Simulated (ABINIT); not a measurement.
The system is Zr2CN.

```
Zr N C
1.0
     1.64498    0.94973    5.37262
    -1.64498    0.94973    5.37262
     0.00000   -1.89946    5.37262
Zr N C
2 1 1
Direct
  0.25093 0.25093 0.25093
  0.74907 0.74907 0.74907
  0.50000 0.50000 0.50000
  0.00000 0.00000 0.00000
```

The cell comes from a database or a generator and needn't be the stable form of this composition.

Base run:

| Quantity | Value |
| --- | --- |
| Program | ABINIT 10.8.3 (patched build) |
| Functional | LDA |
| Potentials or basis | JTH PAW LDA v2.0 |
| Cutoff | 707 eV |
| k mesh | 9 × 9 × 9 |
| Occupations | fermi-dirac, width 0.05 eV |
| Spin | no spin polarisation |

Its results: band gap on the k mesh none (metal or under the smearing width); pressure -10.6 GPa; largest force 0.108 eV/Å.

Question: The run is repeated on the same cell with these changes: functional from LDA to PBEsol; potentials or basis from JTH PAW LDA v2.0 to PseudoDojo NC SR PBEsol v0.4.1 standard; cutoff from 707 eV to 1143 eV. What comes out?

Answer: Band gap on the k mesh none (metal or under the smearing width); pressure -5.6 GPa; largest force 0.092 eV/Å.

Wall time of the runs with 4 atoms in the input: LDA band structure, 1.7 min; PBEsol band structure, 2.9 min. They ran on 4 MPI ranks of Arm Neoverse V2. Launch command: `mpirun --bind-to none -np 4 abinit run.abi > log 2>&1`. The times give a sense of scale, and aren't a controlled comparison. The hosts were shared, so the times are rough.
